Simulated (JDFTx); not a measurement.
The system is AgO.

```
Ag O
1.0
     0.00000    2.40800    2.40800
     2.40800    0.00000    2.40800
     2.40800    2.40800    0.00000
Ag O
1 1
Direct
  0.00000 0.00000 0.00000
  0.75000 0.75000 0.75000
```

| Quantity | Value |
| --- | --- |
| Program | JDFTx 1.7.0 (patched build) |
| Task | single point |
| Functional | PBE |
| Potentials or basis | PseudoDojo-SR-PBE-0.5-standard |
| Cutoff | 1143 eV |
| Density cutoff | 4572 eV |
| k mesh | 10 × 10 × 10 |
| Occupations | fermi-dirac, width 0.05 eV |
| Spin | no spin polarisation |

On this cell: pressure 18.0 GPa; band gap on the k mesh none (metal or under the smearing width).

The same run follows on a disturbed copy (atoms moved at random, drawn with an rms of 0.05 Å):

```xyz
2
Lattice="0.0000 2.4080 2.4080 2.4080 0.0000 2.4080 2.4080 2.4080 0.0000" Properties=species:S:1:pos:R:3 pbc="T T T"
Ag   -0.0597    0.0069    0.0085
O     3.5946    3.6051    3.5932
```

Problem. What does the disturbed cell give?

Solution. The energy (extrapolated to zero smearing) moves by +3.0 meV/atom; pressure 18.1 GPa; band gap on the k mesh none (metal or under the smearing width).

Stress tensor (GPa, compression positive):
```
18.11 -1.65 -1.10
-1.65 18.18  2.37
-1.10  2.37 18.16
```

Caveats: an odd number of electrons without spin polarisation forces a metal; a magnetic or distorted state may lie lower; the empty levels aren't tightly converged (some runs); so large a pressure means that the cell lies far from this level's equilibrium, or that cutoff or potentials fall short (some runs).

Of two timed runs behind this (PBE single point; inputs of 2 atoms), the shorter took 70 s of wall time and the longer 13 min, on one thread of Arm Neoverse V2. Launch command: `jdftx -c 1 -i AgO.in -o AgO.out`. The hosts were shared, so the times are rough.
